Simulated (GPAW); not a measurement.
# BaTaO3 (Pm-3m) in GPAW: notebook

Aim: see how the results for BaTaO3 move with the level of theory and the settings. Levels: PBEsol, PBEsol+U. Tasks: band structure.

Everything below comes from runs of GPAW 26.7.0. Logs are shortened: lines on timing, memory, paths and dates and some standing lists are left out, and cuts for length are marked. The log counts tension as positive stress, the text compression.

## 1. The crystal as given

It takes space group Pm-3m (No. 221, cubic). Conventional cell: a = 4.131 Å, b = 4.131 Å, c = 4.131 Å, α = 90.00°, β = 90.00°, γ = 90.00°. Ta (site symmetry m-3m) is surrounded by 6 O at 2.07 Å. Ba (site symmetry m-3m) has 12 O at 2.92 Å as nearest neighbours. O (site symmetry 4/mmm) has 2 Ta at 2.07 Å as nearest neighbours.

The cell comes from a database or a generator and needn't be the stable form of this composition.

## 2. Band structure, PBEsol

File run.py:

```python
from ase import Atoms
from ase.dft.bandgap import bandgap
from ase.io import write
from ase.units import GPa
from gpaw import GPAW, PW, setup_paths

setup_paths.insert(0, '.')

atoms = Atoms(['Ta', 'Ba', 'O', 'O', 'O'],
              cell=[[4.130846, 0.0, 0.0],
                    [0.0, 4.130846, 0.0],
                    [0.0, 0.0, 4.130846]],
              scaled_positions=[[0.5, 0.5, 0.5],
                                [0.0, 0.0, 0.0],
                                [0.5, 0.5, 0.0],
                                [0.5, 0.0, 0.5],
                                [0.0, 0.5, 0.5]],
              pbc=True)

calc = GPAW(mode=PW(800),
            xc='PBEsol',
            kpts={'size': (7, 7, 7), 'gamma': True},
            occupations={'name': 'fermi-dirac', 'width': 0.05},
            nbands=37,
            convergence={'density': 1e-05, 'energy': 1e-05},
            maxiter=150,
            txt='gpaw.txt')
atoms.calc = calc
energy = atoms.get_potential_energy()
forces = atoms.get_forces()
stress = atoms.get_stress()
calc.write('gs.gpw')
write('result.traj', atoms)
print(f'Energy: {energy:.6f} eV')
print('Forces (eV/A):')
print(forces.round(4))
print('Stress (GPa):', (stress / GPa).round(3))
print('Fermi level:', round(calc.get_fermi_level(), 4), 'eV')
print(f'Gap: {bandgap(calc)[0]:.4f} eV, direct: {bandgap(calc, direct=True)[0]:.4f} eV')

path = atoms.cell.bandpath('GXMGRX,MR', npoints=100, eps=1e-4)
bs_calc = calc.fixed_density(kpts=path, symmetry='off', nbands=55,
                             convergence={'bands': 'CBM+6.0', 'eigenstates': 1e-6}, txt='bands.txt')
bs = bs_calc.band_structure()
bs.write('bs.json')
print(f'Gap on the path: {bandgap(bs_calc)[0]:.4f} eV')
```

Potentials or basis: PAW data sets generated in the run's folder for this functional, pw.

Launch:

```
gpaw-setup -f PBEsol Ba O Ta
OMP_NUM_THREADS=1 python run.py
```

gpaw.txt:

```text
__  _  _
 | _ |_)|_||  |
 |__||  | ||/\| - 26.7.0

Input parameters:
  mode=PW(ecut=800.0),
  convergence={'density': 1e-05, 'energy': 1e-05},
  kpts=MonkhorstPack(size=(7, 7, 7), gamma=True),
  maxiter=150,
  nbands=37,
  occupations=Occupations(name='fermi-dirac', width=0.05),
  xc=XC(name='PBEsol')

Diagonalizing LCAO Hamiltonian
Converting LCAO to pw mode
    .---------.
   /|         |
  / |         |
 *  |         |
 |O |  Ta     |
 |  .---------.
 | /  O      /
 |/    O    /
 Ba--------*

Atoms  # Å, Bohr magnetons
|   | symbol |        x |        y |        z |    initial magnetic moments |
|---|--------|----------|----------|----------|-----------------------------|
| 0 |     Ta | 2.065423 | 2.065423 | 2.065423 | ( 0.0000,  0.0000,  0.0000) |
| 1 |     Ba | 0.000000 | 0.000000 | 0.000000 | ( 0.0000,  0.0000,  0.0000) |
| 2 |      O | 2.065423 | 2.065423 | 0.000000 | ( 0.0000,  0.0000,  0.0000) |
| 3 |      O | 2.065423 | 0.000000 | 2.065423 | ( 0.0000,  0.0000,  0.0000) |
| 4 |      O | 0.000000 | 2.065423 | 2.065423 | ( 0.0000,  0.0000,  0.0000) |

Unit cell  # Å
| periodic |        x |        y |        z |  lengths |    angles |
|----------|----------|----------|----------|----------|-----------|
|      yes | 4.130846 | 0.000000 | 0.000000 | 4.130846 | 90.000000 |
|      yes | 0.000000 | 4.130846 | 0.000000 | 4.130846 | 90.000000 |
|      yes | 0.000000 | 0.000000 | 4.130846 | 4.130846 | 90.000000 |

Number of symmetries: 48
Symmetry operations  # r_c * U_cc + t_c -> r_c
|    | kind |            matrix            |
|----|------|------------------------------|
|  0 |  E   |  1, 0, 0,  0, 1, 0,  0, 0, 1 |
|  1 |  σ   |  1, 0, 0,  0, 1, 0,  0, 0,-1 |
|  2 |  σ   |  1, 0, 0,  0, 0, 1,  0, 1, 0 |
|  3 |  C4  |  1, 0, 0,  0, 0, 1,  0,-1, 0 |
|  4 |  C4  |  1, 0, 0,  0, 0,-1,  0, 1, 0 |
|  5 |  σ   |  1, 0, 0,  0, 0,-1,  0,-1, 0 |
|  6 |  σ   |  1, 0, 0,  0,-1, 0,  0, 0, 1 |
|  7 |  C2  |  1, 0, 0,  0,-1, 0,  0, 0,-1 |
|  8 |  σ   |  0, 1, 0,  1, 0, 0,  0, 0, 1 |
|  9 |  C2  |  0, 1, 0,  1, 0, 0,  0, 0,-1 |
| 10 |  C3  |  0, 1, 0,  0, 0, 1,  1, 0, 0 |
| 11 |  S6  |  0, 1, 0,  0, 0, 1, -1, 0, 0 |
| 12 |  S6  |  0, 1, 0,  0, 0,-1,  1, 0, 0 |
| 13 |  C3  |  0, 1, 0,  0, 0,-1, -1, 0, 0 |
| 14 |  C4  |  0, 1, 0, -1, 0, 0,  0, 0, 1 |
| 15 |  S4  |  0, 1, 0, -1, 0, 0,  0, 0,-1 |
| 16 |  C3  |  0, 0, 1,  1, 0, 0,  0, 1, 0 |
| 17 |  S6  |  0, 0, 1,  1, 0, 0,  0,-1, 0 |
| 18 |  σ   |  0, 0, 1,  0, 1, 0,  1, 0, 0 |
| 19 |  C4  |  0, 0, 1,  0, 1, 0, -1, 0, 0 |
| 20 |  C2  |  0, 0, 1,  0,-1, 0,  1, 0, 0 |
| 21 |  S4  |  0, 0, 1,  0,-1, 0, -1, 0, 0 |
| 22 |  S6  |  0, 0, 1, -1, 0, 0,  0, 1, 0 |
| 23 |  C3  |  0, 0, 1, -1, 0, 0,  0,-1, 0 |
| 24 |  S6  |  0, 0,-1,  1, 0, 0,  0, 1, 0 |
| 25 |  C3  |  0, 0,-1,  1, 0, 0,  0,-1, 0 |
| 26 |  C4  |  0, 0,-1,  0, 1, 0,  1, 0, 0 |
| 27 |  σ   |  0, 0,-1,  0, 1, 0, -1, 0, 0 |
| 28 |  S4  |  0, 0,-1,  0,-1, 0,  1, 0, 0 |
| 29 |  C2  |  0, 0,-1,  0,-1, 0, -1, 0, 0 |
| 30 |  C3  |  0, 0,-1, -1, 0, 0,  0, 1, 0 |
| 31 |  S6  |  0, 0,-1, -1, 0, 0,  0,-1, 0 |
| 32 |  C4  |  0,-1, 0,  1, 0, 0,  0, 0, 1 |
| 33 |  S4  |  0,-1, 0,  1, 0, 0,  0, 0,-1 |
| 34 |  S6  |  0,-1, 0,  0, 0, 1,  1, 0, 0 |
| 35 |  C3  |  0,-1, 0,  0, 0, 1, -1, 0, 0 |
| 36 |  C3  |  0,-1, 0,  0, 0,-1,  1, 0, 0 |
| 37 |  S6  |  0,-1, 0,  0, 0,-1, -1, 0, 0 |
| 38 |  σ   |  0,-1, 0, -1, 0, 0,  0, 0, 1 |
| 39 |  C2  |  0,-1, 0, -1, 0, 0,  0, 0,-1 |
| 40 |  σ   | -1, 0, 0,  0, 1, 0,  0, 0, 1 |
| 41 |  C2  | -1, 0, 0,  0, 1, 0,  0, 0,-1 |
| 42 |  C2  | -1, 0, 0,  0, 0, 1,  0, 1, 0 |
| 43 |  S4  | -1, 0, 0,  0, 0, 1,  0,-1, 0 |
[... 99 lines left out ...]

    Using partial waves for Ba as LCAO basis

  O:
    name:    Oxygen
    Z:       8.0
    valence: 6
    core:    2
    charge:  0.0  # [|e|]
    compensation charges:
      type: gauss
      rc: 0.21  # [Å]
      lmax: 2
    cutoffs:
      filter: 1.17  # [Å]
      core: 0.83  # [Å]
    projectors
    | kind |    occ | energy [eV] | rcut [Å] |
    |------|--------|-------------|----------|
    |   2s |  2.000 |     -23.808 |    0.688 |
    |   2p |  4.000 |      -8.972 |    0.598 |
    |    s |        |       3.404 |    0.688 |
    |    p |        |      18.239 |    0.598 |
    |    d |        |       0.000 |    0.619 |

    Using partial waves for O as LCAO basis

Reference energy: -651338.769145  # eV

eigensolver:
  PPCG
  Converge bands: occupied
  niter=2

density mixing:
  MSR1-Mixer
  Pratt-step length: 0.05
  Maximum mixing coefficient: 0.75
  Old densities: 10
  SVD Regularization: 0.005
  Good broyden scale: 1.0
  Trust region scale: 1.0
  Backstep threshold: 4.0
  History deletion threshold: 6.0
  Fourier metric: weight=20.0, sigma=0.015

occupation numbers:
  Fermi-Dirac:
    width: 0.0500  # eV

poisson solver:
  ecut: 6400.0  # eV

xc functional:
  name: PBEsol with 2 nearest neighbor stencil

convergence criteria:
- Maximum integral of absolute [dens]ity change: 1e-05 electrons / valence electron
- Maximum [total energy] change in last 3 cyles: 1e-05 eV / valence electron
- Maximum integral of absolute [eigenst]ate change: 4e-08 eV^2 / valence electron
maximum number of iterations: 150

SCF iterations
|iter     | |      energy | eigst |  dens |
|---------|-|-------------|-------|-------|
|iter:   1| |  -47.069056 | +0.37 |       |
|iter:   2| |  -46.200440 | -1.23 | -0.94 |
|iter:   3| |  -43.782709 | -1.17 | -1.01 |
|iter:   4| |  -43.759656 | -3.11 | -1.57 |
|iter:   5| |  -43.763352 | -3.35 | -1.78 |
|iter:   6| |  -43.764273 | -4.51 | -2.45 |
|iter:   7| |  -43.764290 | -5.75 | -3.19 |
|iter:   8| |  -43.764291c| -7.01 | -3.76 |
|iter:   9| |  -43.764292c| -8.18c| -4.31 |
|iter:  10| |  -43.764292c| -8.56c| -5.27c|

Converged in 10 steps
Energy contributions relative to reference atoms: (reference = -651338.769145)

Energy contributions:
  Kinetic:          29.586904
  Coulomb:         -33.991789
  Zero:              0.548954
  External:          0.000000
  Xc:              -39.904434
  Entropy:          -0.007855
  Spinorbit:         0.000000
  ----------------------------
  Free energy:     -43.768219
  Extrapolated:    -43.764292

dipole moment: (-36.538652, -36.538652, -36.538652)  # |e|*Ang

Fermi level: 11.117
Eigenvalues  # (at kpt = [0.000, 0.000, 0.000])
| band index |      eig [eV] | occ [0-2] |
|------------|---------------|-----------|
|          0 |       -58.555 |     2.000 |
|        ... |               |           |
|         15 |         6.270 |     2.000 |
|         16 |         6.270 |     2.000 |
|         17 |         7.014 |     2.000 |
|         18 |         7.014 |     2.000 |
|         19 |         7.014 |     2.000 |
|         20 |         9.961 |     2.000 |
[... 8 lines left out ...]
|         29 |        16.233 |     0.000 |
|         30 |        16.233 |     0.000 |
|        ... |               |           |
|         36 |        26.496 |     0.000 |

No gap
No difference between direct/indirect transitions

Forces  # eV/Ang
|        x |        y |        z |
|----------|----------|----------|
|  0.00000 | -0.00000 |  0.00000 |  # Ta   0
| -0.00000 | -0.00000 | -0.00000 |  # Ba   1
| -0.00000 | -0.00000 |  0.00000 |  # O    2
| -0.00000 |  0.00000 | -0.00000 |  # O    3
|  0.00000 | -0.00000 | -0.00000 |  # O    4

Stress tensor  # eV/Ang^3
|         x |         y |        z |
|-----------|-----------|----------|
|  0.043666 | -0.000000 | 0.000000 |
| -0.000000 |  0.043666 | 0.000000 |
|  0.000000 |  0.000000 | 0.043666 |

# Writing to gs.gpw (mode='')
```

bands.txt:

```text
Diagonalizing LCAO Hamiltonian
Converting LCAO to pw mode
convergence criteria:
- Maximum integral of absolute [eigenst]ate change: 1e-06 eV^2 / valence electron
maximum number of iterations: 150

SCF iterations
|iter     | |      energy | eigst |  dens |
|---------|-|-------------|-------|-------|
|iter:   1| |             | +1.04 |       |
[... 106 lines left out ...]
         [0.5       , 0.5       , 0.23076923],
         [0.5       , 0.5       , 0.26923077],
         [0.5       , 0.5       , 0.30769231],
         [0.5       , 0.5       , 0.34615385],
         [0.5       , 0.5       , 0.38461538],
         [0.5       , 0.5       , 0.42307692],
         [0.5       , 0.5       , 0.46153846],
         [0.5       , 0.5       , 0.5       ]])),
  maxiter=150,
  nbands=55,
  occupations=Occupations(name='fermi-dirac', width=0.05),
  symmetry=Symmetry(point_group=False, time_reversal=False),
  xc=XC(name='PBEsol')
```

Run time: 3.2 min. Hardware: 1 thread of Intel Xeon Platinum 8488C (Sapphire Rapids), shared host; peak memory 0.7 GiB.

Results:

- Free energy: -43.7682 eV
- Pressure: -7.0 GPa
- Band gap along the path: none (metal or under the smearing width)

Levels at the corners of the path, in eV from the Fermi level:
```csv
point,band 17,band 18,band 19,band 20,band 21,band 22,band 23,band 24
Γ,-4.85,-4.10,-4.10,-4.10,-1.16,-1.16,-1.16,1.11
X,-5.70,-5.55,-4.51,-4.51,-0.80,1.52,1.52,2.97
M,-5.20,-4.73,-4.73,-3.89,1.53,1.53,2.44,2.87
Γ,-4.85,-4.10,-4.10,-4.10,-1.16,-1.16,-1.16,1.11
R,-6.44,-3.82,-3.82,-3.82,2.47,2.47,2.47,2.86
X,-5.70,-5.55,-4.51,-4.51,-0.80,1.52,1.52,2.97
M,-5.20,-4.73,-4.73,-3.89,1.53,1.53,2.44,2.87
R,-6.44,-3.82,-3.82,-3.82,2.47,2.47,2.47,2.86
```

Caveat: spin-orbit coupling is left out, which moves the levels of the heavy elements; an odd number of electrons without spin polarisation forces a metal; a magnetic or distorted state may lie lower.

## 3. Band structure, PBEsol+U

Edit run.py of step 2 so:

```diff
@@ -23,2 +23,3 @@
             occupations={'name': 'fermi-dirac', 'width': 0.05},
+            setups={'Ta': ':d,1.0'},
             nbands=37,
```

Potentials or basis: PAW data sets generated in the run's folder for this functional, pw.

Launch:

```
gpaw-setup -f PBEsol Ba O Ta
OMP_NUM_THREADS=1 python run.py
```

It took 3.5 min on 1 thread of Intel Xeon Platinum 8488C (Sapphire Rapids), shared host; peak memory 0.7 GiB.

Results (log left out):

| Quantity | Value |
| --- | --- |
| Free energy | -42.6985 eV |
| Pressure | -6.2 GPa |
| Band gap along the path | none (metal or under the smearing width) |

Levels at the corners of the path, in eV from the Fermi level:
```tsv
point	band 18	band 19	band 20	band 21	band 22	band 23
Γ	-4.19	-4.19	-4.19	-1.16	-1.16	-1.16
X	-5.64	-4.61	-4.61	-0.79	1.52	1.52
M	-4.82	-4.82	-3.97	1.53	1.53	2.44
Γ	-4.19	-4.19	-4.19	-1.16	-1.16	-1.16
R	-3.90	-3.90	-3.90	2.38	2.38	2.38
X	-5.64	-4.61	-4.61	-0.79	1.52	1.52
M	-4.82	-4.82	-3.97	1.53	1.53	2.44
R	-3.90	-3.90	-3.90	2.38	2.38	2.38
```

Caveat: spin-orbit coupling is left out, which moves the levels of the heavy elements; an odd number of electrons without spin polarisation forces a metal; a magnetic or distorted state may lie lower; U without spin polarisation on a metal has little footing.

## 4. Band structure, PBEsol+U

Edit run.py of step 3 so:

```diff
@@ -23,3 +23,3 @@
             occupations={'name': 'fermi-dirac', 'width': 0.05},
-            setups={'Ta': ':d,1.0'},
+            setups={'Ta': ':d,2.0'},
             nbands=37,
```

Launch:

```
gpaw-setup -f PBEsol Ba O Ta
OMP_NUM_THREADS=1 python run.py
```

Run time: 4 min. Hardware: 1 thread of Intel Xeon Platinum 8488C (Sapphire Rapids), shared host; peak memory 0.7 GiB.

It converged, with:

| Property | Result |
| --- | --- |
| Free energy | -41.6386 eV |
| Pressure | -5.5 GPa |
| Band gap along the path | none (metal or under the smearing width) |

Levels at the corners of the path, in eV from the Fermi level:
```tsv
point	band 17	band 18	band 19	band 20	band 21	band 22	band 23	band 24
Γ	-5.02	-4.29	-4.29	-4.29	-1.16	-1.16	-1.16	0.94
X	-5.85	-5.72	-4.71	-4.71	-0.78	1.52	1.52	2.80
M	-5.43	-4.91	-4.91	-4.06	1.52	1.52	2.44	2.74
Γ	-5.02	-4.29	-4.29	-4.29	-1.16	-1.16	-1.16	0.94
R	-6.57	-3.99	-3.99	-3.99	2.28	2.28	2.28	2.89
X	-5.85	-5.72	-4.71	-4.71	-0.78	1.52	1.52	2.80
M	-5.43	-4.91	-4.91	-4.06	1.52	1.52	2.44	2.74
R	-6.57	-3.99	-3.99	-3.99	2.28	2.28	2.28	2.89
```

Caveat: spin-orbit coupling is left out, which moves the levels of the heavy elements; an odd number of electrons without spin polarisation forces a metal; a magnetic or distorted state may lie lower; U without spin polarisation on a metal has little footing.

## 5. Overview

| level | U | pressure (GPa) |
| --- | --- | --- |
| PBEsol | - | -7.0 |
| PBEsol+U | Ta d U = 1 eV | -6.2 |
| PBEsol+U | Ta d U = 2 eV | -5.5 |

Alike in all rows: task band structure; potentials or basis PAW data sets generated in the run's folder for this functional, pw; no spin polarisation; cell as given; k mesh 7 × 7 × 7; cutoff (eV) 800; smearing fermi-dirac 0.05 eV.

The pressure there spans -7.0 GPa (PBEsol) to -5.5 GPa (PBEsol+U); a positive pressure means that this level wants a larger cell, a negative one a smaller.

Caveats: spin-orbit coupling is left out, which moves the levels of the heavy elements; an odd number of electrons without spin polarisation forces a metal; a magnetic or distorted state may lie lower; U without spin polarisation on a metal has little footing (some runs).

Absolute energies hang on the potentials; compare differences alone.
